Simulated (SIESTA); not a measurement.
Crystal: TaAl3.

```
Ta Al
1.0
    -1.92060    1.92060    4.27010
     1.92060   -1.92060    4.27010
     1.92060    1.92060   -4.27010
Ta Al
1 3
Direct
  0.50000 0.50000 0.00000
  0.25000 0.75000 0.50000
  0.75000 0.25000 0.50000
  0.00000 0.00000 0.00000
```

* Program: SIESTA 5.4.2
* Task: single point
* Functional: PBE
* Potentials or basis: PseudoDojo 0.4 standard (PBE files)
* Basis: DZP (energy shift 0.003 Ry; two zetas on semicore shells)
* Grid cutoff: 800 Ry
* Energy shift: 0.003 Ry
* k mesh: 10 × 10 × 10
* Occupations: fermi-dirac, width 0.05 eV
* Spin: no spin polarisation

On this cell: pressure 1.6 GPa; largest force under 0.003 eV/Å; band gap on the k mesh none (metal or under the smearing width).

The same run follows on a disturbed copy (atoms moved at random, drawn with an rms of 0.05 Å):

```xyz
4
Lattice="-1.9206 1.9206 4.2701 1.9206 -1.9206 4.2701 1.9206 1.9206 -4.2701" Properties=species:S:1:pos:R:3 pbc="T T T"
Ta   -0.0310    0.0106    4.2133
Al    1.9139    0.0178    2.1264
Al    0.0679    1.9095    2.1157
Al   -0.0015   -0.0339   -0.0436
```

What changes?

The energy (extrapolated to zero smearing) moves by +13.8 meV/atom; pressure 2.0 GPa; largest force 0.764 eV/Å; band gap on the k mesh none (metal or under the smearing width).

Forces on the atoms (eV/Å):
```
Ta   0.521 -0.402  0.387
Al   0.303 -0.222 -0.332
Al  -0.661  0.178 -0.220
Al  -0.163  0.446  0.164
```

Stress tensor (GPa, compression positive):
```
 2.15 -0.26  0.58
-0.26  2.13  0.21
 0.58  0.21  1.66
```

Caveats: short orbitals over semicore shells can move pressures by several GPa; the basis of atomic orbitals isn't converged, which shifts pressures, moduli and gaps.

Timing: of two timed runs behind this (PBE single point; inputs of 4 atoms), the shorter took 5.3 min of wall time and the longer 5.9 min, on one thread of Arm Neoverse V1. Launch command of the longer: `siesta < TaAl3.fdf > TaAl3.out 2>&1`. The hosts were shared with other jobs, which can slow a run.
